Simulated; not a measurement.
BaFeO₃

Computed with an electronic-structure code (plane waves, PAW, 420 eV cutoff): PBE with spin–orbit coupling, two-component spinors, 8×8×8 k-mesh, Gaussian smearing of 0.05 eV; PAW files: the program's generated set soft_2.

```xyz
5
Lattice="3.9531 0.0000 0.0000 0.0000 3.9531 0.0000 0.0000 0.0000 3.9531" Properties=species:S:1:pos:R:3 pbc="T T T"
Ba    0.0000    0.0000    0.0000
Fe    1.9766    1.9766    1.9766
O     1.9766    1.9766    0.0000
O     0.0000    1.9766    1.9766
O     1.9766    0.0000    1.9766
```

The chain of runs began from a cell as deposited in COD, expanded in volume. Of that entry: the entry's cell lengths or inner coordinates differ somewhat from later room-temperature determinations.

Magnetic state: ferromagnetic, site spin moments Fe 2.92; O 0.41 μB, along [001] (Cartesian), which lowers the symmetry.

Cell and atoms are those of this level's equilibrium.

The cell has space group Pm-3m (read at 0.01 Å). In it the stress is -0.04, -0.04, -0.04, 0.00, 0.00, 0.00 GPa and the largest force component 0.000 eV/Å. Each change below starts from this cell, without further relaxation. Stress is in GPa, positive in compression, in the order xx, yy, zz, yz, xz, xy; energies are counted from the cell above and are free energies with the smearing's entropy, which match forces and stress in a metal.

Task: What happens when atom 1 (Ba) is moved by 0.05 Å along y?

Result: The energy changes by 7.8 meV per cell, and the force on it along the shift is -0.313 eV/Å (−F/u = 6.26 eV/Å²). Stress: 0.04, 0.01, 0.05, 0.00, 0.00, 0.00.
```
atom  Fx (eV/Å)      Fy     Fz
 Ba1      0.000  -0.313  0.000
 Fe2      0.000   0.121  0.000
  O3      0.000   0.070  0.000
  O4      0.000   0.071  0.000
  O5      0.000   0.051  0.000
```
In a harmonic crystal the energy would rise by −½F·u = ½ × 6.26 × 0.05² eV = 7.8 meV, which matches.

Task: What stress follows from an engineering strain of 3 % in xz, atoms carried along?

Result: 0.08, 0.01, 0.09, 0.00, -3.29, 0.00 GPa; the energy changes by 19.0 meV per cell.
The change of the stress over the strain gives a clamped-atom stiffness of about 110 GPa for this component.
In a harmonic crystal the energy would rise by V(½Cε² − σ₀ε), with σ₀ the stress of the unstrained cell, = 19.0 meV, which matches.

Site moments are of spin, integrated over Gaussian weights of 0.5 Å, which gives about a tenth less on f atoms than spheres do. Compounds of this kind are often insulators, Mott or charge-transfer ones with an open 3d shell, so the metal found may come from the functional, which lacks a U or exact exchange, or from the structure. Only parallel moments were tried, so the real magnetic order may be another.

Time and hardware: 3 timed runs behind this (inputs of 5 atoms) took 80 s to 2 min of wall time each, on 4 threads of Arm Neoverse V2. Launch command: `dft run input.yaml --threads 4 --pin off --max-ram 7168MiB --backend cpu --events-out ev --progress --plain --runs-dir out`. The hosts were shared, and the program was a development build.
